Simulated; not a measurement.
Runs of the program on Zn2SeS. It takes space group P-4m2 (No. 115, tetragonal). Conventional cell: a = 3.909 Å, b = 3.909 Å, c = 5.522 Å, α = 90.00°, β = 90.00°, γ = 90.00°. Se (site symmetry -4m2) is surrounded by 4 Zn at 2.44 Å. Zn (site symmetry 2mm) is surrounded by 2 S at 2.35 Å and 2 Se at 2.44 Å. S (site symmetry -4m2) has 4 Zn at 2.35 Å as nearest neighbours. The cell comes from a database or a generator and needn't be the stable form of this composition.

```tsv
level	gap on the mesh (eV)	pressure (GPa)	relaxed volume (Å³/atom)
PBEsol+D3(BJ)	(c)	0.0	20.13
PBEsol+D3(BJ)-ATM	(b)	0.0	(a)
PBEsol+D4	1.62	0.0	20.35
PBEsol	1.55	0.0	20.73
```

Alike in all rows: task relaxation of cell and atoms; potentials or basis built-in PAW; no spin polarisation; cell relaxed; k mesh 7 × 7 × 5; cutoff (eV) 420; smearing fermi-dirac 0.05 eV.

**Question.** Estimate the missing entries.

**Answer.** (a) 20.23; (b) 1.65; (c) 1.67.

Caveats: odd divisions of the mesh miss points on the zone boundary, where band edges often lie, so the gap on the mesh can be too wide; the plane-wave basis is chosen anew once the cell has moved, so the energies of steps on either side of that aren't comparable; the PAW data sets come from PBE, with cores solved anew for the run's functional, which leaves a small shift of forces and pressure.

A k mesh can miss the band edges, and the runs leave out spin-orbit coupling on Se.

Timing: 4 timed runs behind this (inputs of 4 atoms) took 5.5 to 7.1 s of wall time each, on 2 threads of AMD EPYC 9R45 (Zen 5). For example: PBEsol cell relaxation, 5.5 s; PBEsol+D3(BJ) cell relaxation, 6.3 s; PBEsol+D4 cell relaxation, 7.1 s. Each time covers all that its run computed. The hosts were shared, so the times are rough. The program was a development build.
